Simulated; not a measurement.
Crystal: CaCo2P2.

```
Co Ca P
1.0
    -1.92276    1.92276    4.75994
     1.92276   -1.92276    4.75994
     1.92276    1.92276   -4.75994
Co Ca P
2 1 2
Direct
  0.75000 0.25000 0.50000
  0.25000 0.75000 0.50000
  0.00000 0.00000 0.00000
  0.36567 0.36567 0.00000
  0.63433 0.63433 0.00000
```

The cell is a database's computed one.

| Property | Result |
| --- | --- |
| Program | unnamed code |
| Task | single point |
| Functional | PBE |
| Potentials or basis | built-in PAW |
| Cutoff | 420 eV (not typed: the program's choice for these potentials) |
| k mesh | 10 × 10 × 10 |
| Occupations | fermi-dirac, width 0.05 eV |
| Spin | collinear spin, ferromagnetic start |
| Starting moments | [2.0, 2.0, 0.0, 0.0, 0.0] μB |

On this cell: pressure 2.4 GPa; largest force 0.421 eV/Å; net moment 1.20 μB per cell; site moments Co +0.58; Ca +0.01; P +0.01 μB; band gap on the k mesh none (metal or under the smearing width).

The same run follows on a disturbed copy (atoms moved at random, drawn with an rms of 0.05 Å):

```xyz
5
Lattice="-1.9228 1.9228 4.7599 1.9228 -1.9228 4.7599 1.9228 1.9228 -4.7599" Properties=species:S:1:pos:R:3 pbc="T T T"
Co    0.0085    1.9525    2.4079
Co    1.8721   -0.0780    2.4061
Ca    0.0187    0.0330   -0.0045
P    -0.0071    0.0436    3.4836
P     0.0263    0.0640    6.0572
```

**Question.** What changes?

**Answer.** The energy (extrapolated to zero smearing) moves by +27.5 meV/atom; pressure 3.8 GPa; largest force 1.718 eV/Å; net moment 1.19 μB per cell; site moments Co +0.58, +0.56; Ca +0.01; P +0.01 μB; band gap on the k mesh none (metal or under the smearing width).

Forces in eV/Å, atoms in the order of the input:
```
Co  -0.057 -0.176 -0.221
Co   0.627  1.598  0.049
Ca  -0.082  0.001  0.190
P   -0.259 -0.195  0.632
P   -0.229 -1.228 -0.650
```

Stress tensor (GPa, compression positive):
```
 2.91  0.15 -0.37
 0.15  4.25  1.86
-0.37  1.86  4.22
```

Time and hardware: of two timed runs behind this (PBE single point; inputs of 5 atoms), the shorter took 28 s of wall time and the longer 4 min, on 2 threads of Intel Xeon at 2.7 GHz. Launch command: `dft run input.yaml --threads 2 --pin off --max-ram 5120MiB --backend cpu --events-out ev --progress --plain --runs-dir out`. The hosts were shared, and the program was a development build.
